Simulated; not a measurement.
Crystal: V.

```
V
1.0
     2.60429    0.00000    0.00000
    -1.30215    2.25538    0.00000
     0.00000    0.00000    4.72334
V
2
Direct
  0.33333 0.66667 0.25000
  0.66667 0.33333 0.75000
```

This isn't the form of V at room conditions, which is bcc.

Base run:

* Program: an electronic-structure code
* Functional: PBEsol
* Potentials or basis: built-in PAW
* Cutoff: 420 eV (not typed: the program's choice for these potentials)
* k mesh: 10 × 10 × 5
* Occupations: fermi-dirac, width 0.05 eV
* Spin: collinear spin, ferromagnetic start
* Starting moments: [1.0, 1.0] μB
* Fixed moment: 2 μB

Its results: pressure -2.9 GPa; site moments V +0.81 μB.

Q: After a change of settings the same cell gave: pressure 30.1 GPa; site moments V +2.38 μB. Which change was it?
A. fixed moment from 2 μB to 3 μB; moments at the start from [1.0, 1.0] to [1.5, 1.5]
B. fixed moment from 2 μB to 5 μB; moments at the start from [1.0, 1.0] to [2.5, 2.5]
C. fixed moment from 2 μB to 4 μB; moments at the start from [1.0, 1.0] to [2.0, 2.0]
D. fixed moment from 2 μB to 6 μB; moments at the start from [1.0, 1.0] to [3.0, 3.0]

A: D.

Caveats: the total moment is fixed, so each spin has its own Fermi level; the PAW data sets come from PBE, with cores solved anew for the run's functional, which leaves a small shift of forces and pressure; the thresholds are loose for stress; the pressure on the cell as given is tens of GPa (some runs).

Time and hardware: 7 timed runs behind this (PBEsol single point; inputs of 2 atoms) took 1.6 to 2.7 s of wall time each (median 1.9 s), on 2 threads of Arm Neoverse V1. Launch command: `dft run input.yaml --threads 2 --pin off --max-ram 5632MiB --backend cpu --events-out ev --progress --plain --runs-dir out`. The hosts were shared, so the times are rough. The program was a development build.
